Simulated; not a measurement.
# Elastic constants of AlP at 8 GPa (stress–strain coefficients): input and output

Level of theory: DFT PBE, scalar-relativistic, plane waves, PAW.

Launched with:
```bash
dft run input.yaml --threads 1 --pin off --max-ram 3072MiB --backend cpu --events-out ev --progress --plain --runs-dir out
```

Input (bare energies are in eV):
```yaml
crystal:
  lattice:
    - [3.7820474478, 0.0, 0.0]
    - [-1.8910237239, 3.2753491681, 0.0]
    - [0.0, 0.0, 6.2145617294]
  atoms:
    - { symbol: Al, position: [0.3333333333, 0.6666666667, 0.0002574478] }
    - { symbol: Al, position: [0.6666666667, 0.3333333333, 0.5002574478] }
    - { symbol: P, position: [0.3333333333, 0.6666666667, 0.3747425522] }
    - { symbol: P, position: [0.6666666667, 0.3333333333, 0.8747425522] }
basis:
  ecutwfc: 420
kpoints:
  mp_grid: { grid: [12, 12, 6] }
hamiltonian:
  xc: pbe
scf:
  occupations: { method: fixed }
output:
  forces: true
  stress: true
  eigenvalues: true
  polarization: {}
elastic:
  mode: relaxed_ion
  stencil: two_point
```

From the output:
```
--- Elastic constants: 3 strain directions × 2 members + reference (group order 12) ---
  dense FFT box of the reference and of every strained cell: 27×27×45
  strains applied: 11, 33, 23; error gains: componentwise 1.00 (the most a stress slope's error grows in a printed constant), spectral 1.41 (1 for all six strains in a standard setting)
  reference relaxed by the batch: 3 steps; max|allowed force component| 6.65e-4 eV/Å at the deck's positions, 5.50e-8 at the last accepted step, 7.19e-9 by the solve of record
  largest displacement 2.9e-5 Å; the constants are those of the deck's cell at these positions:
  atoms:
    - { symbol: Al, position: [0.33333333333333326, 0.6666666666666665, 0.00026213549629345765] }
    - { symbol: Al, position: [0.6666666666666665, 0.33333333333333326, 0.5002621354962934] }
    - { symbol: P, position: [0.33333333333333326, 0.6666666666666665, 0.3747378645037065] }
    - { symbol: P, position: [0.6666666666666665, 0.33333333333333326, 0.8747378645037063] }
  C = ∂σ_k/∂η_j (tension-positive GPa; Voigt order 11 22 33 23 13 12):
       178.756     89.821     71.621      0.000      0.000      0.000
        89.821    178.756     71.621      0.000      0.000      0.000
        71.632     71.632    203.505      0.000      0.000      0.000
        -0.000      0.000      0.000     34.501      0.000      0.000
        -0.000      0.000     -0.000      0.000     34.501      0.000
         0.000      0.000      0.000      0.000      0.000     44.468
  reference stress σ⁰ (GPa):     -7.985     -7.985     -8.000     -0.000     -0.000     -0.000
  C* (energy form; C + prestress term) asymmetry max|C*_kj − C*_jk| = 4.582e-3 GPa — a small one proves nothing (zero by symmetry where the batch's group is 432, −43m or m−3m); a large one is finite-difference/SCF noise where every solve ...
  moduli (Voigt/Reuss/Hill, GPa): K = 114.13/114.11/114.12   G = 44.56/42.24/43.40   E = 115.55   ν = 0.331
  mechanically stable: yes (min eigenvalue of sym C = 34.50 GPa)
  e, the proper piezoelectric tensor (elastic.mode: relaxed_ion; C/m²; rows x y z; Voigt order 11 22 33 23 13 12):
       0.00000    0.00000    0.00000    0.00000   -0.14707    0.00000
      -0.00000    0.00000    0.00000   -0.14707    0.00000    0.00000
      -0.18347   -0.18347    0.33859    0.00000    0.00000    0.00000
  ±, each entry's uncertainty from the finite density of the strings (C/m²), an estimate: the size of the correction for it that the entry includes:
       0.00000    0.00000    0.00000    0.00000    0.00165    0.00000
       0.00000    0.00000    0.00000    0.00165    0.00000    0.00000
       0.00227    0.00227    0.00163    0.00000    0.00000    0.00000
  the group's symmetry takes up to 8.2e-8 C/m² out of the measured responses: error of the strings' finite density and of the mesh across them, as far as it breaks the symmetry (raise kpoints.mp_grid and any string_points); the largest step ...
  strain η (Voigt 11):  stress-route row diagonal C_11 = 178.76 GPa, energy-path curvature d²(F+E_count+ΔE)/dδ²/Ω₀ = 178.74 GPa
         δ    σ_11 (GPa) F (eV) n_scf n_hpsi n_pw
    -2.000e-3      -8.3436       -2588.7123595       9   41466   1521   relax 5 steps, max|allowed force component| 1.09e-5 eV/Å
     2.000e-3      -7.6286       -2588.7277095       9   41551   1525   relax 6 steps, max|allowed force component| 2.98e-7 eV/Å
  strain η (Voigt 33):  stress-route row diagonal C_33 = 203.50 GPa, energy-path curvature d²(F+E_count+ΔE)/dδ²/Ω₀ = 203.50 GPa
         δ    σ_33 (GPa) F (eV) n_scf n_hpsi n_pw
    -2.000e-3      -8.4078       -2588.7123229       9   18307   1521   relax 3 steps, max|allowed force component| 4.39e-5 eV/Å
     2.000e-3      -7.5937       -2588.7276996      10   18899   1525   relax 3 steps, max|allowed force component| 4.22e-5 eV/Å
  strain η (Voigt 23):  stress-route row diagonal C_44 = 34.50 GPa, energy-path curvature d²(F+E_count+ΔE)/dδ²/Ω₀ = 38.49 GPa
         δ    σ_23 (GPa) F (eV) n_scf n_hpsi n_pw
    -2.000e-3      -0.0690       -2588.7201698      10   63951   1523   relax 3 steps, max|allowed force component| 1.07e-5 eV/Å
     2.000e-3       0.0690       -2588.7201698      10   63920   1523   relax 3 steps, max|allowed force component| 1.07e-5 eV/Å
--- Formal polarisation (Berry phase): one branch of a lattice of values; only differences between neighbouring runs are physical ---
  axis mesh electronic ionic p = total spread (rad) least overlap resolved gap  δp at fixed H ≤   (phases in cycles; p mod 1; gap in eV; gap and δp judge the states as solved, not the mesh's step, its ...
  b1    12×12×6         0.00000000     8.00000000     8.00000000      0.000000         0.9357        2.6207           5.1e-6
  b2    12×12×6         0.00000000     8.00000000     8.00000000      0.000000         0.9357        2.6207           5.1e-6
  b3    12×12×6        -0.00631691     7.74895146     7.74263455      0.105405         0.9296        2.6207           2.8e-6
  quantum along a1:   0.04912832 e/Å² =    78.712242 µC/cm²
  quantum along a2:   0.04912832 e/Å² =    78.712242 µC/cm²
  quantum along a3:   0.08072637 e/Å² =   129.337903 µC/cm²
  P = (  0.19651327,   0.34037097,   0.62503478) e/Å² = (  314.848968,   545.334409,  1001.416118) µC/cm²  (mod the quanta)
```

The run took 9.2 min on 1 thread of Arm Neoverse V1 (shared host), peak memory 0.69 GiB.

Other phases may be more stable at this pressure.

This wurtzite form isn't the usual stable structure of the compound at low pressure.